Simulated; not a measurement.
**Calculated N-14 nuclear quadrupole resonance for Sr2BIN2**

Cell: an entry of the Crystallography Open Database (COD).

```cif
data_Sr2BIN2
_symmetry_space_group_name_H-M 'P2_1/m'
_symmetry_Int_Tables_number 11
_cell_length_a 10.2840
_cell_length_b 4.2240
_cell_length_c 13.2460
_cell_angle_alpha 90.000
_cell_angle_beta 90.870
_cell_angle_gamma 90.000
loop_
_atom_site_label
_atom_site_type_symbol
_atom_site_symmetry_multiplicity
_atom_site_Wyckoff_symbol
_atom_site_fract_x
_atom_site_fract_y
_atom_site_fract_z
Sr1 Sr 2 e 0.6034 0.2500 0.8271
Sr3 Sr 2 e 0.0769 0.2500 0.9034
Sr5 Sr 2 e 0.1934 0.2500 0.3842
Sr7 Sr 2 e 0.6496 0.2500 0.3695
B9 B 2 e 0.5834 0.2500 0.6036
B11 B 2 e 0.1603 0.2500 0.1466
I13 I 2 e 0.6530 0.2500 0.0959
I15 I 2 e 0.0788 0.2500 0.6419
N17 N 2 e 0.6958 0.2500 0.5550
N19 N 2 e 0.2699 0.2500 0.2053
N21 N 2 e 0.4760 0.2500 0.6615
N23 N 2 e 0.0520 0.2500 0.0916
```

One atom of each set is listed.

Level of theory: DFT, PBE, plane waves and PAW, scalar-relativistic, 420 eV cutoff, Γ-centred 3×7×2 k-points, Fermi–Dirac smearing 0.02 eV.

N-14: I = 1, Q = 20.44 mb (year-2017 value). Static lattice, zero field.

Question: Predict the zero-field N-14 lines of each site.

Answer: For I = 1 the lines are ν± = (3/4)|C_Q|(1 ± η/3) and ν₀ = |C_Q|η/2.

| site | atoms | V_zz (10²¹ V/m²) | C_Q (MHz) | η | line frequencies (MHz) |
| --- | --- | --- | --- | --- | --- |
| N17 | 2 | -1.03 | -0.510 | 0.34 | 0.0867, 0.339, 0.426 |
| N19 | 2 | -0.33 | -0.163 | 0.39 | 0.0315, 0.106, 0.138 |
| N21 | 2 | -0.64 | -0.316 | 0.12 | 0.0193, 0.227, 0.246 |
| N23 | 2 | -1.19 | -0.586 | 0.28 | 0.0834, 0.398, 0.481 |

At N19 and N23 V_zz points along its bond to B (within 8°) in each case.

The largest force is 1.4 eV/Å, so the atoms aren't at the calculated equilibrium and relaxing them would move these values.

Run time: the run behind this (24 atoms in its input) took 1.7 min on one thread of Arm Neoverse V2. Command: `dft run input.yaml --threads 1 --pin off --max-ram 3072MiB --backend cpu --events-out ev --progress --plain --runs-dir out`. The host was shared, so the time is rough. The program was a development build.
